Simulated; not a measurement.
# KNbO3 (P4mm): further runs on one cell, part 3 of 3

Aim: for KNbO3 (P4mm) in the cell below, make these runs: field gradients and densities at the nuclei; the cell as listed in the source, atoms relaxed; band edges over the zone; levels beside the band edges.

DFT PBE, scalar-relativistic, plane waves, PAW.

## Step 5: Levels beside the edges

Input file input.yaml:

```yaml
crystal:
  lattice:
    - [3.992561802, 0.0, 0.0]
    - [0.0, 3.992561802, 0.0]
    - [0.0, 0.0, 4.2239749168]
  atoms:
    - { symbol: K, position: [0.0, 0.0, 0.0085653208] }
    - { symbol: Nb, position: [0.5, 0.5, 0.49092021] }
    - { symbol: O, position: [0.5, 0.5, 0.0568456374] }
    - { symbol: O, position: [0.5, 0.0, 0.5428344159] }
    - { symbol: O, position: [0.0, 0.5, 0.5428344159] }
basis:
  ecutwfc: 420
  ecutrho_ratio: 4
kpoints:
  mp_grid: { grid: [6, 6, 6] }
hamiltonian:
  xc: pbe
scf:
  occupations: { method: gaussian, width: 0.05 }
output:
  forces: true
  stress: true
  eigenvalues: true
  eigenstates:
    kpoints:
      - [-0.5, -0.5, 0.494792]
      - [-0.487291281, -0.5, 0.494792]
      - [-0.512708719, -0.5, 0.494792]
      - [-0.5, -0.487291281, 0.494792]
      - [-0.5, -0.512708719, 0.494792]
      - [-0.5, -0.5, 0.50823733]
      - [-0.5, -0.5, 0.48134667]
      - [-0.491013579, -0.491013579, 0.494792]
      - [-0.508986421, -0.508986421, 0.494792]
      - [-0.491013579, -0.5, 0.504299284]
      - [-0.508986421, -0.5, 0.485284716]
      - [-0.5, -0.491013579, 0.504299284]
      - [-0.5, -0.508986421, 0.485284716]
      - [-0.492662618, -0.492662618, 0.502554665]
      - [-0.507337382, -0.507337382, 0.487029335]
      - [0.0, 0.0, 0.0]
      - [0.012708719, 0.0, 0.0]
      - [-0.012708719, 0.0, 0.0]
      - [0.0, 0.012708719, 0.0]
      - [0.0, -0.012708719, 0.0]
      - [0.0, 0.0, 0.01344533]
      - [0.0, 0.0, -0.01344533]
      - [0.008986421, 0.008986421, 0.0]
      - [-0.008986421, -0.008986421, 0.0]
      - [0.008986421, 0.0, 0.009507284]
      - [-0.008986421, 0.0, -0.009507284]
      - [0.0, 0.008986421, 0.009507284]
      - [0.0, -0.008986421, -0.009507284]
      - [0.007337382, 0.007337382, 0.007762665]
      - [-0.007337382, -0.007337382, -0.007762665]
    e_range: [-3.095292, 3.095292]
```

The run is started by

```sh
dft run input.yaml --threads 2 --pin off --max-ram 5120MiB --backend cpu --events-out ev --progress --plain --runs-dir out
```

Output:

```text
Warning: RAYON_NUM_THREADS=2 ignored (pool sized by the plan → 2); use --threads N
Engine: dft, aarch64-unknown-linux-gnu
Pseudopotentials: kind: paw
Pseudopotential: K, paw, valence charge 9, recommended cutoff 420 eV (normal), K.paw
Pseudopotential: Nb, paw, valence charge 13, recommended cutoff 420 eV (normal), Nb.paw
Pseudopotential: O, paw, valence charge 6, recommended cutoff 420 eV (normal), O.paw
Functional definition: PBE
  parameter kappa = 0.804
  parameter beta = 0.06672455060314922
  exchange = pbe_x(kappa = kappa, mu = beta*pi^2/3)
  correlation = pbe_c(beta = beta)
Crystal: 5 atoms, lattice volume = 67.332 Å³
Basis set: ecut = 420 eV, 1303 PW (Γ), exchange–correlation on 54×54×60 points (8 copies of the dense FFT grid, shifted against one another)
Bands: 25, of which v1, the nominal top of the filled ones, is band 20 counted from 1 (19 counted from 0)
Symmetry: 8 space group operations
Space group: P4mm (ITA 99), of the structure as read, at distance tolerance 4.1e-5 Å
k-points: 40 of 216 (time reversal used)
Non-local potential: K, projectors of the file, l = 0: 3, l = 1: 2, l = 2: 2
Non-local potential: Nb, projectors of the file, l = 0: 3, l = 1: 2, l = 2: 2, l = 3: 1
Non-local potential: O, projectors of the file, l = 0: 2, l = 1: 2, l = 2: 1
PAW form: soft (Blöchl's): semilocal exchange-correlation on the pseudo side does not see the compensation charge
PAW one-centre angular grid: K, 110 points (default); XC on 64 Gauss nodes
PAW one-centre angular grid: Nb, 590 points (default); XC on 64 Gauss nodes
PAW one-centre angular grid: O, 110 points (default); XC on 64 Gauss nodes
Initial density: superposition of atomic densities (neutral atoms: chi_scale 0, normalization atom), corrected by the library's trained network
Initial wavefunctions: pseudopotential atomic-orbital guess
Functional: x = pbe(κ = 0.804, μ = 0.2195149727645171), c = pbe(β = 0.06672455060314922)
SCF iter   1: F=—  HF=-7797.586074 eV  |F-HF|=—  |Δ(HF+E_count)|=         —  Δρ=1.68e-3  dr2=1.34e-3  ethr=1.77e-3  ⟨swp⟩=6.1  Hψ=4940  notcnv=0
preconditioner: auto → Resta (q_TF=auto, 2.501 Å⁻¹)  ε∞=5.1  [insulator: Δε(μ)=1.570 eV  Ē_g=12.265 eV  σ=0.050 eV  W_gap=1.00  n_scr=18 (ndim 8)  ℏωp=24.8 eV  f_vac=0.020  D(μ)=0.00/eV (n_scr^D=0)  ε∞_Penn≈5.1]
SCF iter   2: F=—  HF=-7797.586339 eV  |F-HF|=—  |Δ(HF+E_count)|=   2.65e-4  Δρ=8.71e-4  dr2=3.06e-4  ethr=3.35e-6  ⟨swp⟩=2.1  Hψ=1697  notcnv=0
SCF iter   3: F=—  HF=-7797.586412 eV  |F-HF|=—  |Δ(HF+E_count)|=   7.31e-5  Δρ=4.34e-4  dr2=5.36e-5  ethr=7.64e-7  ⟨swp⟩=2.0  Hψ=1309  notcnv=0
SCF iter   4: F=—  HF=-7797.586829 eV  |F-HF|=—  |Δ(HF+E_count)|=   4.17e-4  Δρ=1.33e-4  dr2=9.03e-6  ethr=1.34e-7  ⟨swp⟩=3.0  Hψ=1910  notcnv=0
SCF iter   5: F=—  HF=-7797.586834 eV  |F-HF|=—  |Δ(HF+E_count)|=   4.83e-6  Δρ=5.30e-5  dr2=1.60e-6  ethr=2.26e-8  ⟨swp⟩=2.0  Hψ=1373  notcnv=0
SCF iter   6: F=—  HF=-7797.586834 eV  |F-HF|=—  |Δ(HF+E_count)|=   1.40e-8  Δρ=1.38e-5  dr2=1.50e-7  ethr=4.01e-9  ⟨swp⟩=2.0  Hψ=1431  notcnv=0
SCF iter   7: F=-7797.586834 eV  HF=-7797.586834 eV  |F-HF|=4.81e-9  |Δ(HF+E_count)|=   4.83e-8  Δρ=4.02e-6  dr2=1.39e-8  ethr=2.50e-10  ⟨swp⟩=7.3  Hψ=3906  notcnv=0
SCF 1 converged in 7 iterations: F = -7797.586834 eV  dr2 = 1.39e-8
NSCF: frozen V_eff on 30 k-points
SCF converged after 7 iterations
Free energy (F): -7797.586834 eV
Harris-Foulkes:  -7797.586834 eV  (|F-HF|=4.81e-9)
Internal energy: -7797.586834 eV  (E = F + TS)
E sigma→0 (E₀):  -7797.586834 eV
Fermi energy:    8.691771 eV
--- Per-component energies (eV) ---
  E_band       = -246.754393
  E_kinetic    = 1173.360759
  E_local      = -2471.153677  (includes V_loc(G=0)·N_el)
  E_nonlocal   = 270.811927
  E_hartree    = 841.405663
  E_xc         = -533.219827
  E_vxc        = -661.655257  (∫ρ·V_xc dr)
  E_paw        = -4327.352940  (= ΣΔE_a)
  E_vpaw       = -240.936850  (= ΣTr[D̂ρ^β])
  E_aug_tail   = 0.007327  (compensation charges beyond the density's cutoff)
  E_ewald      = -2751.446066
  E_smearing   = -0.000000  (= −TS)
  E_closure    = -0.000000  (closes the sum)
  Σ components = -7797.586834   (vs F -7797.586834, Δ=0.00e0)
--- Forces (eV/Å), atoms counted from 1 ---
  atom   1  K      0.00000000     0.00000000    -0.00008257
  atom   2  Nb     0.00000000     0.00000000    -0.00140223
  atom   3  O      0.00000000     0.00000000     0.00107198
  atom   4  O     -0.00000000    -0.00000000     0.00020993
  atom   5  O      0.00000000     0.00000000     0.00020993
  max |Σ_I F_I| component: 7.03e-6 eV/Å
--- Stress (GPa, compression-positive) ---
       -0.007325       0.000000       0.000000
        0.000000      -0.007325       0.000000
        0.000000       0.000000      -0.007393
  P = ⅓ Tr σ = -0.0073 GPa (-0.073 kbar)
--- Band table (eV; the first three rows and the last of 40) ---
  k-point 0: bands = ["-47.0317", "-23.2847", "-23.0873", "-23.0873", "-19.6802", "-9.2658", "-8.8433", "-8.7531", "-3.2266", "-3.1980", "-3.1980", "5.4848", "5.5670", "5.5670", "5.9574", "5.9574", "6.4427", "6.6035", "7.0109", "7.0109", "9.4894", "10.5434", "10.5434", "13.2887", "13.3586"]
  k-point 1: bands = ["-47.0315", "-23.3020", "-23.0868", "-23.0868", "-19.6761", "-9.2455", "-8.8401", "-8.6458", "-3.1936", "-3.1936", "-3.1924", "4.7884", "5.3710", "5.3710", "5.9517", "5.9517", "6.2765", "6.5197", "7.0284", "7.0284", "9.5084", "10.8901", "10.8901", "13.3673", "14.0899"]
  k-point 2: bands = ["-47.0310", "-23.3363", "-23.0856", "-23.0856", "-19.6678", "-9.2433", "-8.8336", "-8.3735", "-3.1848", "-3.1848", "-3.1229", "3.5975", "5.0638", "5.0638", "5.9075", "5.9075", "6.0002", "6.3621", "7.0466", "7.0466", "9.5470", "11.5934", "11.5934", "13.3812", "15.1459"]
  k-point 39: bands = ["-47.0266", "-23.3399", "-23.2119", "-23.2119", "-19.6376", "-8.1987", "-7.9515", "-7.9515", "-3.4216", "-3.4216", "-3.3669", "2.6697", "2.9875", "3.5052", "3.8944", "4.0937", "4.0937", "7.4972", "7.4972", "7.8940", "12.8421", "12.8421", "13.0103", "16.0356", "16.5484"]
```

Run time: 7.4 s. Hardware: 2 threads of Arm Neoverse V1, shared host; peak memory 0.38 GiB.

Read off: volume 13.466 Å³/atom, pressure -0.01 GPa, mesh gap 1.60 eV.

## Step 6: What came out

What follows sums up all 3 parts.

```
                              quantity                    value
                largest field gradient  8.35 × 10²¹ V/m² at Nb2
  largest field gradient (listed cell)  2.81 × 10²¹ V/m² at Nb2
           pressure at the listed cell                  3.0 GPa
electron masses along seven directions       0.29 to over 10 mₑ
    hole masses along seven directions       1.05 to over 10 mₑ
```

What this shows: At the listed cell this level shows 3.0 GPa: it wants a larger volume, 13.47 against 12.98 Å³/atom.
